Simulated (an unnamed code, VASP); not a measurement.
# BaZrO3: VASP beside the unnamed code, part 2 of 2

Wanted: the spread between two codes on one cell, functional and k mesh. The cell is taken from a series of runs on this material, whose earlier steps may have relaxed, scaled, displaced or heated it; both programs get it as it stands.

VASP 6.6.1 and the unnamed code.

So far. Step 5 (VASP: single point, PBEsol, pair 2): The run ends at a pressure of 7.15 GPa.

## (6) the unnamed code: single point, PBEsol, pair 2

Level of this step: the unnamed code beside VASP: Kohn-Sham DFT, plane waves, PBEsol (unnamed code).

The same cell, functional and mesh now go to the unnamed code, which takes its cutoff from its data sets.

The cell is taken from a series of runs on this material, whose earlier steps may have relaxed, scaled, displaced or heated it; both programs get it as it stands.

input.yaml

```yaml
crystal:
  lattice:
    - [4.1346933262, 0.0, 0.0]
    - [0.0, 4.1346933262, 0.0]
    - [0.0, 0.0, 4.1346933262]
  atoms:
    - { symbol: Ba, position: [0.0, 0.0, 0.0] }
    - { symbol: Zr, position: [0.5, 0.5, 0.5] }
    - { symbol: O, position: [0.5, 0.5, 0.0] }
    - { symbol: O, position: [0.5, 0.0, 0.5] }
    - { symbol: O, position: [0.0, 0.5, 0.5] }
kpoints:
  mp_grid: { grid: [6, 6, 6] }
scf:
  occupations: { method: fixed }
hamiltonian:
  xc: pbesol
  pseudopotentials: { kind: paw }
output:
  optics:
    e_range: [0, 14]
    de: 0.05
    sigma: 0.1
    nscf_kmesh: { grid: [6, 6, 6] }
    bands: { spectra_wanted_up_to: 14 }
```

Launch:

```bash
dft run input.yaml --threads 4 --pin off --max-ram 8192MiB --backend cpu --events-out ev --progress --plain --runs-dir out
```

Numbers of over 12 decimals in the logs are rounded to 6 here.

The log of the run:

```text
[...]
Crystal: 5 atoms, lattice volume = 70.685 Å³
Basis set: ecut = 420 eV, 1357 PW (Γ)
Bands: 25, of which v1, the nominal top of the filled ones, is band 20 counted from 1 (19 counted from 0)
Symmetry: 48 space group operations
[...]
k-points: 20 of 216
[...]
--- Band table (eV; the first three rows and the last of 20) ---
  k-point 0: bands = [... 16 lower, 9.1417, 10.0829, 10.0829, 10.0829, 13.4637, 13.4637, 13.4637, 14.9133, ... 1 higher]
  k-point 1: bands = [... 16 lower, 8.9400, 9.3731, 9.9993, 9.9993, 13.5525, 14.1122, 14.1122, 15.3633, ... 1 higher]
  k-point 2: bands = [... 16 lower, 8.5905, 8.6308, 9.9001, 9.9001, 13.7525, 15.4205, 15.4205, 16.3009, ... 1 higher]
  k-point 19: bands = [... 16 lower, 7.6962, 10.2200, 10.2200, 10.2200, 16.3803, 16.3803, 16.3803, 17.5637, ... 1 higher]
[key lines of the parts left out:]
SCF converged after 8 iterations
Free energy (F): -11682.951498 eV
Fermi energy:    10.219971 eV
```

It took 24 s on 4 threads of AMD EPYC (Zen 3), shared host; peak memory 0.8 GiB.

## (7) Differences

Compared:

| quantity | unnamed code | VASP | difference |
| --- | --- | --- | --- |
| gap on the k mesh (eV) | 3.244 | 3.187 | +0.057 |

A gap on the mesh is an upper bound, since the band edges may lie between its points.

## (8) the unnamed code: single point, PBEsol, pair 3

A single point takes one fixed geometry, so differences don't come from the geometry; what else differs is listed under the comparison. The cell compared in this pair holds 72.16 Å³, against 70.69 Å³ for the pair before.

The cell is taken from a series of runs on this material, whose earlier steps may have relaxed, scaled, displaced or heated it; both programs get it as it stands.

Changes to input.yaml since step 6:

```diff
@@ -2,5 +2,5 @@
   lattice:
-    - [4.1346933262, 0.0, 0.0]
-    - [0.0, 4.1346933262, 0.0]
-    - [0.0, 0.0, 4.1346933262]
+    - [4.1632093537, 0.0, 0.0]
+    - [0.0, 4.1632093537, 0.0]
+    - [0.0, 0.0, 4.1632093537]
   atoms:
```

The log of the run:

```text
[...]
Crystal: 5 atoms, lattice volume = 72.158 Å³
Basis set: ecut = 420 eV, 1365 PW (Γ)
Bands: 25, of which v1, the nominal top of the filled ones, is band 20 counted from 1 (19 counted from 0)
Symmetry: 48 space group operations
[...]
k-points: 20 of 216
[...]
--- Band table (eV; the first three rows and the last of 20) ---
  k-point 0: bands = [... 16 lower, 8.8958, 9.7744, 9.7744, 9.7744, 13.1419, 13.1419, 13.1419, 14.6078, ... 1 higher]
  k-point 1: bands = [... 16 lower, 8.7004, 9.0904, 9.6884, 9.6884, 13.2277, 13.7709, 13.7709, 15.0448, ... 1 higher]
  k-point 2: bands = [... 16 lower, 8.3621, 8.3659, 9.5844, 9.5844, 13.4204, 15.0361, 15.0361, 15.9561, ... 1 higher]
  k-point 19: bands = [... 16 lower, 7.4203, 9.9416, 9.9416, 9.9416, 16.0165, 16.0165, 16.0165, 17.1058, ... 1 higher]
[key lines of the parts left out:]
SCF converged after 8 iterations
Free energy (F): -11682.987319 eV
Fermi energy:    9.941567 eV
```

Elapsed: 22 s, on 4 threads of AMD EPYC (Zen 3), shared host; peak memory 0.8 GiB.

## (9) VASP: single point, PBEsol, pair 3

The same cell, functional and mesh now go to VASP, with its own data sets.

INCAR

```
SYSTEM = BaZrO3
PREC = Accurate
ENCUT = 520
EDIFF = 1E-06
NELM = 120
ISMEAR = 0
SIGMA = 0.01
LREAL = .FALSE.
ALGO = Normal
GGA = PS
NBANDS = 26
LASPH = .TRUE.
LORBIT = 11
LWAVE = .FALSE.
LCHARG = .FALSE.
ISIF = 2
GGA_COMPAT = .FALSE.
EFERMI = MIDGAP
KPAR = 2
```

POSCAR

```
BaZrO3
1.0
    4.1632093537      0.0000000000      0.0000000000
    0.0000000000      4.1632093537      0.0000000000
    0.0000000000      0.0000000000      4.1632093537
Ba Zr O
1 1 3
Direct
    0.0000000000      0.0000000000      0.0000000000
    0.5000000000      0.5000000000      0.5000000000
    0.5000000000      0.5000000000      0.0000000000
    0.5000000000      0.0000000000      0.5000000000
    0.0000000000      0.5000000000      0.5000000000
```

KPOINTS

```
Automatic mesh
0
Gamma
6 6 6
0 0 0
```

Potentials, in the order of the species: Ba_sv, Zr_sv and O (PBE family, release 64).

Launch:

```bash
mpirun -np 2 vasp_std
```

The log of the run:

```text
[... set-up lines as in an earlier step ...]
 entering main loop
       N       E                     dE             d eps       ncg     rms          rms(c)
DAV:   1     0.320036142478E+03    0.32004E+03   -0.22175E+04  1040   0.152E+03
DAV:   2    -0.294489500081E+02   -0.34949E+03   -0.34307E+03  1336   0.373E+02
DAV:   3    -0.499955498892E+02   -0.20547E+02   -0.20499E+02  1692   0.870E+01
DAV:   4    -0.504298595797E+02   -0.43431E+00   -0.43396E+00  1464   0.105E+01
[...]
DAV:  12    -0.436070164156E+02   -0.17388E-04   -0.11878E-04  1416   0.775E-02    0.343E-02
DAV:  13    -0.436070150819E+02    0.13337E-05   -0.10962E-05  1370   0.232E-02    0.487E-03
DAV:  14    -0.436070149563E+02    0.12562E-06   -0.11235E-06   830   0.888E-03
   1 F= -.43607015E+02 E0= -.43607015E+02  d E =0.000000E+00
```

Parts of OUTCAR (step 9):

```text
  Total        1.5010311      1.5010311      1.5010311      0.0000000      0.0000000      0.0000000
  in kB       33.3284811     33.3284811     33.3284811      0.0000000      0.0000000      0.0000000
  external PRESSURE =      33.3284811 kB  Pullay stress =       0.0000000 kB

 POSITION                                       TOTAL-FORCE (eV/Angst)
 -----------------------------------------------------------------------------------
      0.00000      0.00000      0.00000         0.000000      0.000000      0.000000
      2.08160      2.08160      2.08160         0.000000      0.000000      0.000000
      2.08160      2.08160      0.00000         0.000000      0.000000      0.000000
      2.08160      0.00000      2.08160         0.000000      0.000000      0.000000
      0.00000      2.08160      2.08160         0.000000      0.000000      0.000000
 -----------------------------------------------------------------------------------
    total drift:                                0.000000     -0.000000     -0.000000

  FREE ENERGIE OF THE ION-ELECTRON SYSTEM (eV)
  ---------------------------------------------------
  free  energy   TOTEN  =       -43.6070149563 eV

  energy  without entropy=      -43.6070149563  energy(sigma->0) =      -43.60701496

[... 1 part as in an earlier step ...]

[... 2 further parts left out ...]
[key lines of the parts left out:]
E-fermi :   5.3539
```

The run ends at a pressure of 3.33 GPa.

## (10) Differences

The two programs side by side:

| quantity | unnamed code | VASP | difference |
| --- | --- | --- | --- |
| gap on the k mesh (eV) | 3.200 | 3.147 | +0.053 |

A gap on the mesh is an upper bound, since the band edges may lie between its points.

## (11) Summary of results

| Quantity | Value |
| --- | --- |
| difference in gap on the k mesh (single point, PBEsol, pair 1) | 0.060 eV |
| difference in gap on the k mesh (single point, PBEsol, pair 2) | 0.057 eV |
| difference in gap on the k mesh (single point, PBEsol, pair 3) | 0.053 eV |

What this shows: The difference in gap on the k mesh is 0.060 eV (single point, PBEsol, pair 1), within the 0.08 eV picked in this series as the mark of a large difference. 4 further pairs of this series are not shown here. Such differences can come from data sets, numerical settings and the points named under the comparisons, not from the functional's error against experiment.

[Lines on the potential files, build, host, timing and source positions are cut from VASP's logs without a mark.]

[Logs are printed without paths, hosts, clocks, repeated set-up lines and the standing remarks that a program may print on its own settings, such as how far it seeks lower states.]

[Hosts, paths, dates, database ids (printed as entryN), source tags and the programs' standing remarks are cut or masked in the printed files.]

[VASP runs that did not converge can be left out without a line of their own.]
